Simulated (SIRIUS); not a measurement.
## BaO under changes of volume

One of the cells (21.213 Å³/atom); the others are scaled copies at fixed shape and fractional positions:

```
Ba O
1.0
     0.00000    2.76821    2.76821
     2.76821    0.00000    2.76821
     2.76821    2.76821    0.00000
Ba O
1 1
Cartesian
  0.0000 0.0000 0.0000
  2.7682 2.7682 2.7682
```

```yaml
Program: SIRIUS 7.10.0
Functional: PBE
Potentials_or_basis: PseudoDojo 0.4.1 PBE standard (scalar relativistic)
Cutoff: 1152 eV
Density_cutoff: 4606 eV
k_mesh: 8 × 8 × 8
Occupations: fermi-dirac, width 0.05 eV
Spin: no spin polarisation
```

| volume (Å³/atom) | energy over the lowest point (meV/atom) | pressure (GPa) | gap on the mesh (eV) |
| --- | --- | --- | --- |
| 19.549 | 63.17 | 9.8 | 1.69 |
| 19.965 | 40.59 | 7.6 | 1.78 |
| 20.381 | 23.53 | 5.6 | 1.86 |
| 21.213 | ? | ? | ? |
| 21.629 | 0.09 | 0.7 | 2.07 |
| 22.045 | 0.00 | -0.6 | 2.13 |

Question: What does the run at 21.213 Å³/atom give?

Answer: Energy over the lowest point 3.76 meV/atom; pressure 2.1 GPa; gap on the mesh 2.01 eV.

Worked out: A Birch-Murnaghan fit of order 3 (a polynomial in V^(-2/3)) to the other rows has its minimum at 21.85 Å³/atom with B0 = V·E''(V) = 68 GPa and B' = 4.6. It gives 3.76 meV/atom at 21.213 Å³/atom, against the run's 3.76, and -dE/dV = 2.2 GPa, against 2.1. A straight line through the other rows of the gap, of slope 3.63 eV per unit of ln V, gives 2.00 eV, against the run's 2.01.

Energies are extrapolated to zero smearing.

Caveats: this release of the barium file is off; spin-orbit coupling is left out, which moves the levels of the heavy elements.

A mesh can miss the band edges.

Time and hardware: 6 timed runs behind this (PBE single point; inputs of 2 atoms) needed 39 to 45 s of wall time each (median 42 s), on one thread of Arm Neoverse V2. The hosts were shared with other jobs, which can slow a run.
